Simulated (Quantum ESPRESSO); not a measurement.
**Co2As: equation of state with PBE**

Co2As:

```
As Co
1.0
     3.91560    0.00000    0.00000
    -1.95780    3.39101    0.00000
     0.00000    0.00000    2.76050
As Co
1 2
Cartesian
  0.0000 0.0000 1.3802
  0.0000 2.2607 1.3802
  1.9578 1.1303 0.0000
```

The cell comes from a database or a generator and needn't be the stable form of this composition.

- Program: Quantum ESPRESSO 7.5
- Task: equation of state
- Functional: PBE
- Potentials or basis: SSSP 1.3 efficiency PBE
- Cutoff: 748 eV
- Density cutoff: 5987 eV
- k mesh: 8 × 8 × 10
- Occupations: fermi-dirac, width 0.05 eV
- Spin: collinear spin, ferromagnetic start
- Starting moments: [0.0, 2.0, 2.0] μB

```
Equilibrium volume                        : 12.30 Å³/atom
Bulk modulus at fixed shape and positions : 171 GPa
Pressure derivative of the bulk modulus   : 4.9 (rough: it moves with the points fitted)
```

Energy against volume, from the lowest point:
| volume (Å³/atom) | energy (meV/atom) |
| --- | --- |
| 11.485 | 32.73 |
| 11.729 | 15.28 |
| 11.973 | 4.61 |
| 12.218 | 0.00 |
| 12.462 | 0.82 |
| 12.707 | 6.48 |
| 12.951 | 16.29 |

All runs of the series together: 3.7 min on 2 threads of AMD EPYC 9R45 96-Core Processor (Zen 5) (shared host).

Caveat: the cell was scaled at fixed shape and fractional positions, which overstates the stiffness of a crystal with free parameters, most of all of layers and chains.
